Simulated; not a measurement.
# Axial (c/a) deformation path in Sr2NCl

Theory: DFT LDA, scalar-relativistic, plane waves, PAW. Settings: plane waves to 420 eV, k-mesh 12×12×12 (Γ-centred), Gaussian smearing 0.05 eV. No spin polarisation. Energies are free energies at this smearing, counted from the undisturbed cell; pressure is positive in compression.

Zero of the scan (as given, not relaxed at this level; it stands at -3.4 GPa, and it needn't be the usual structure):

```
CELL_PARAMETERS angstrom
1.94430 1.12254 6.96590
-1.94430 1.12254 6.96590
0.00000 -2.24508 6.96590
ATOMIC_POSITIONS crystal
Sr 0.23080 0.23080 0.23080
Sr 0.76920 0.76920 0.76920
N 0.50000 0.50000 0.50000
Cl 0.00000 0.00000 0.00000
```

At fixed volume and fractional coordinates, lengths along (0.000, 0.000, 1.000) are scaled against those across it; ρ is that ratio over its starting value.

```tsv
ρ	ΔE (meV/atom)
0.800	144.4
0.850	84.3
0.920	26.3
0.960	7.7
1.000	0.0
1.050	5.7
1.100	28.3
1.200	122.8
1.300	279.6
```

**Question.** Predict the pressure (GPa) at each point.

**Answer.**
```csv
ρ,pressure (GPa)
0.800,-4.2
0.850,-3.8
0.920,-3.5
0.960,-3.4
1.000,-3.4
1.050,-3.5
1.100,-3.7
1.200,-4.2
1.300,-4.6
```

Cost: 9 runs of about 3.2 core-minutes in all, on Arm Neoverse V1 (shared hosts).